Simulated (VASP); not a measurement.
TiAu:

```
Au Ti
1.0
     2.98648    0.00000    0.00000
    -1.49324    2.58636    0.00000
     0.00000    0.00000    4.55402
Au Ti
1 1
Direct
  0.33333 0.66667 0.50000
  0.00000 0.00000 0.00000
```

Measurements of this composition are mostly on another form, of space group No. 51.

```yaml
Program: VASP 6.6.1
Task: single point
Functional: PBE
Potentials_or_basis: VASP PAW PBE potentials, release 64 (Au, Ti_sv)
Cutoff: 520 eV
k_mesh: 10 × 10 × 6
Occupations: fermi-dirac, width 0.05 eV
Spin: no spin polarisation
```

On this cell: pressure -1.3 GPa; largest force under 0.003 eV/Å; band gap on the k mesh none (metal or under the smearing width).

The same run follows on a disturbed copy (atoms moved at random, drawn with an rms of 0.05 Å):

```xyz
2
Lattice="2.9865 0.0000 0.0000 -1.4932 2.5864 0.0000 0.0000 0.0000 4.5540" Properties=species:S:1:pos:R:3 pbc="T T T"
Au   -0.0238    1.6998    2.2946
Ti    0.0233    0.0347   -0.0276
```

Task: What does the disturbed cell give?

Result: The energy (extrapolated to zero smearing) moves by +6.1 meV/atom; pressure -1.1 GPa; largest force 0.303 eV/Å; band gap on the k mesh none (metal or under the smearing width).

Forces on the atoms (eV/Å):
```
Au   0.093  0.131 -0.256
Ti  -0.093 -0.131  0.256
```

Stress tensor (GPa, compression positive):
```
-1.82 -0.67 -0.07
-0.67 -0.20 -0.12
-0.07 -0.12 -1.26
```

Of two timed runs behind this (PBE single point; inputs of 2 atoms), the shorter needed 46 s of wall time and the longer 3.3 min, on one MPI rank of Intel Xeon Platinum 8259CL (Skylake/Cascade Lake). Launch command: `mpirun -np 1 vasp_std > vasp.out`. The hosts were shared with other jobs.
